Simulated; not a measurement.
# CaMg: what symmetry allows forces and stress to be

```yaml
crystal:
  lattice:
    - [5.68729, 0.00000, 0.00000]
    - [0.00000, 1.93029, 8.59923]
    - [0.00000, -1.93029, 8.59923]
  atoms:
    - { symbol: Ca, position: [0.00000, 0.69040, 0.69040] }
    - { symbol: Ca, position: [0.50000, 0.85824, 0.85824] }
    - { symbol: Ca, position: [0.50000, 0.54296, 0.54296] }
    - { symbol: Mg, position: [0.00000, 0.00886, 0.00886] }
    - { symbol: Mg, position: [0.00000, 0.40132, 0.32362] }
    - { symbol: Mg, position: [0.50000, 0.20375, 0.20375] }
```

Theory: DFT PBE, scalar-relativistic, plane waves, PAW.

Settings: cutoff 420 eV, Γ-centred mesh 6×10×10 on the computed 6-atom cell, Gaussian smearing of 0.05 eV; no spin polarisation.

This distorted cell has space group Pm, with 2 operations.

Q: Without a calculation: in which directions can each atom feel a force?

A: A force must be left unchanged by every operation that keeps its atom in place, so it lies in the space that those operations leave fixed. Atoms that the group maps onto each other feel forces of one size.
```
atom site symmetry operations at the site equivalent to atom allowed force (Cartesian)
 Ca1              m                       2                   1  in the plane normal to (1.00, 0.00, 0.00)
 Ca2              m                       2                   2  in the plane normal to (1.00, 0.00, 0.00)
 Ca3              m                       2                   3  in the plane normal to (1.00, 0.00, 0.00)
 Mg4              m                       2                   4  in the plane normal to (1.00, 0.00, 0.00)
 Mg5              m                       2                   5  in the plane normal to (1.00, 0.00, 0.00)
 Mg6              m                       2                   6  in the plane normal to (1.00, 0.00, 0.00)
```

That leaves 12 independent force components of 18, tied by 2 conditions that the forces sum to zero, so 10 remain. A relaxation in this cell that keeps the symmetry moves the atoms in these directions alone.

Q: And the stress tensor?

A: It must be invariant under the point group, which leaves 4 independent components: xz, xy vanish.

Q: Do the computed values obey this?

A: Yes. Forces (eV/Å):
```
Ca1  0.000  0.062  0.014
Ca2  0.000  0.165  0.036
Ca3  0.000  0.008 -0.044
Mg4  0.000  0.075  0.048
Mg5  0.000 -0.331  0.002
Mg6  0.000  0.021 -0.056
```

Stress (GPa, compression positive, xx yy zz yz xz xy): -0.02 0.23 -0.05 -0.02 0.00 0.00. The program imposes the same operations on density, forces and stress, so this confirms the analysis and is no independent test of the calculation.

Cost: the PBE single point behind this (6 atoms in its input) needed 2.3 min of wall time on one thread (processor not recorded). The program was a development build.
